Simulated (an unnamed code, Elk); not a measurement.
## CdAg: Fourier components of the all-electron density

```yaml
crystal:
  lattice:
    - [3.33000, 0.00000, 0.00000]
    - [0.00000, 3.33000, 0.00000]
    - [0.00000, 0.00000, 3.33000]
  atoms:
    - { symbol: Cd, position: [0.50000, 0.50000, 0.50000] }
    - { symbol: Ag, position: [0.00000, 0.00000, 0.00000] }
```

Atom numbers follow the list: Cd1, Ag2.

The cell is COD entry 9008796, as deposited and not checked against the literature; nothing was relaxed.

These are results of DFT, PBE, all-electron APW+lo, Dirac cores, scalar-relativistic bands in Elk 11.2.3 with local patches, not measurements.

Settings: a Γ-centred 10×10×10 k mesh, Fermi–Dirac smearing of 0.0272 eV, R·Kmax = 8 on the mean sphere radius, lmax = 10, no spin polarisation; the unnamed code's LAPW agrees with Elk's plain run of this crystal in finding no gap (where the two part, Elk's levels and gaps are left out).

|F| is in electrons for the cell listed above (2 atoms), for atoms at rest (no thermal factor, no anomalous dispersion); h k l refer to that cell's reciprocal vectors, one member of each set of equal d and |F|.

```tsv
h k l	count	d (Å)	sin θ/λ (1/Å)	F modulus (e)
1 0 0	6	3.3300	0.150	0.82
1 -1 0	12	2.3547	0.212	75.24
1 1 1	8	1.9226	0.260	0.89
0 0 2	6	1.6650	0.300	?
1 2 0	24	1.4892	0.336	0.84
1 -2 1	24	1.3595	0.368	59.04
0 2 -2	12	1.1773	0.425	54.30
0 3 0	6	1.1100	0.450	0.66
1 -2 2	24	1.1100	0.450	0.66
3 1 0	24	1.0530	0.475	?
1 -3 1	24	1.0040	0.498	?
2 -2 -2	8	0.9613	0.520	47.86
```

(1) Fill in the row 3 1 0.

(2) Fill in the row 0 0 2.

(3) Fill in the row 1 -3 1.

(4) What is F(000)?

Answers

(1) |F| = 50.70 e.

(2) |F| = 65.52 e.

(3) |F| = 0.58 e.

(4) The number of electrons in the cell, 95.

Wall times with 2 atoms in the input: unnamed code, 44 s on one thread (processor not recorded). Time covers all that its run computed. Some hosts were shared with other jobs. The unnamed code was a development build.
